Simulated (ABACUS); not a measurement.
The system is NbH2.

```xyz
3
Lattice="0.0000 2.2815 2.2815 2.2815 0.0000 2.2815 2.2815 2.2815 0.0000" Properties=species:S:1:pos:R:3 pbc="T T T"
Nb    0.0000    0.0000    0.0000
H     3.4223    3.4223    3.4223
H     1.1407    1.1407    1.1407
```

* Program: ABACUS 3.10.1
* Task: single point
* Functional: PBE
* Potentials or basis: PseudoDojo NC SR 0.4.1 PBE standard
* Cutoff: 1361 eV
* Density cutoff: 5442 eV
* Basis: DZP LCAO (the cutoffs set its grid)
* k mesh: 10 × 10 × 10
* Occupations: fermi-dirac, width 0.05 eV
* Spin: no spin polarisation

On this cell: pressure 0.3 GPa; largest force zero by symmetry; band gap on the k mesh none (metal or under the smearing width).

The same run follows on a disturbed copy (atoms moved at random, drawn with an rms of 0.05 Å):

```xyz
3
Lattice="0.0000 2.2815 2.2815 2.2815 0.0000 2.2815 2.2815 2.2815 0.0000" Properties=species:S:1:pos:R:3 pbc="T T T"
Nb   -0.0090    0.0460    0.0215
H     3.3979    3.4380    3.4159
H     1.1361    1.1179    1.1345
```

What does the disturbed cell give?

The energy (extrapolated to zero smearing) moves by +5.5 meV/atom; pressure 0.6 GPa; largest force 0.479 eV/Å; band gap on the k mesh none (metal or under the smearing width).

Forces on the atoms (eV/Å):
```
Nb  -0.066 -0.416 -0.229
H    0.069  0.087  0.113
H   -0.003  0.329  0.115
```

Stress tensor (GPa, compression positive):
```
 0.69  0.01  1.37
 0.01  0.41 -0.47
 1.37 -0.47  0.62
```

Caveats: the atomic orbitals were generated for these runs and aren't a published set; the basis of atomic orbitals isn't converged, which shifts pressures, moduli and gaps.

Of two timed runs behind this (PBE single point; inputs of 3 atoms), the shorter took 3.2 s of wall time and the longer 7.5 s, on 4 MPI ranks of Intel Xeon 6975P-C (Granite Rapids). Launch command: `OMP_NUM_THREADS=1 mpirun -np 4 abacus > log`. The hosts were shared with other jobs, which can slow a run.
